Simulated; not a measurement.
Input and command of a calculation (plane waves; scalar-relativistic PAW potentials unless the input names others):

```yaml
crystal:
  lattice:
    - [4.271, 0.0, 0.0]
    - [0.0, 4.722, 0.0]
    - [0.0, 0.0, 2.835]
  atoms:
    - { symbol: Fe, position: [0.2515486417, 0.6567389486, 0.0], spin: 1.73 }
    - { symbol: Fe, position: [0.7484513583, 0.3432610514, 0.0], spin: 1.73 }
    - { symbol: Fe, position: [0.2484513583, 0.1567389486, 0.5], spin: 1.73 }
    - { symbol: Fe, position: [0.7515486417, 0.8432610514, 0.5], spin: 1.73 }
    - { symbol: C, position: [0.0, 0.0, 0.0], spin: -0.12 }
    - { symbol: C, position: [0.5, 0.5, 0.5], spin: -0.12 }
basis:
  ecutwfc: 420
kpoints:
  mp_grid: { grid: [8, 8, 12] }
hamiltonian:
  xc: scan0x
scf:
  occupations: { method: gaussian, width: 0.1 }
  max_iter: 75
output:
  forces: true
  eigenvalues: true
  stress: true
magnetization:
  spin_polarized: true
```

```bash
dft run input.yaml --threads 2 --pin off --max-ram 5120MiB --backend cpu --events-out ev --progress --plain --runs-dir out
```

Q: What is wrong with this input?

A: The program refuses it, because of an unknown functional (hamiltonian.xc: "pbe" → "scan0x"). With the sound run's settings it is accepted.

Abridged log:
```
Error: YAML parse error: error: line 18 column 7: hamiltonian.xc: unknown variant `scan0x`, expected one of `lda`, `lda-pw`, `pw92`, `pbe`, `pbesol`, `rpbe`, `revpbe`, `blyp`, `pbe0`, `revpbe0`, `b3lyp`, `b3lyp5`, `hse06`, `wpbeh`, `hiss`, `lc_wpbe`, `cam_b3lyp`, `hf`, `r2scan`, `r2scanh`, `r2scan0`, `r2scan50`
  --> <input>:18:7
   |
16 |   mp_grid: { grid: [8, 8, 12] }
17 | hamiltonian:
18 |   xc: scan0x
   |       ^ hamiltonian.xc: unknown variant `scan0x`, expected one of `lda`, `lda-pw`, `pw92`, `pbe`, `pbesol`, `rpbe`, `revpbe`, `blyp`, `pbe0`, `revpbe0`, `b3lyp`, `b3lyp5`, `hse06`, `wpbeh`, `hiss`, `lc_wpbe`, `cam_b3lyp`, `hf`, `r2scan`, `r2scanh`, `r2scan0`, `r2scan50`
19 | scf:
20 |   occupations: { method: gaussian, width: 0.1 }
   |
```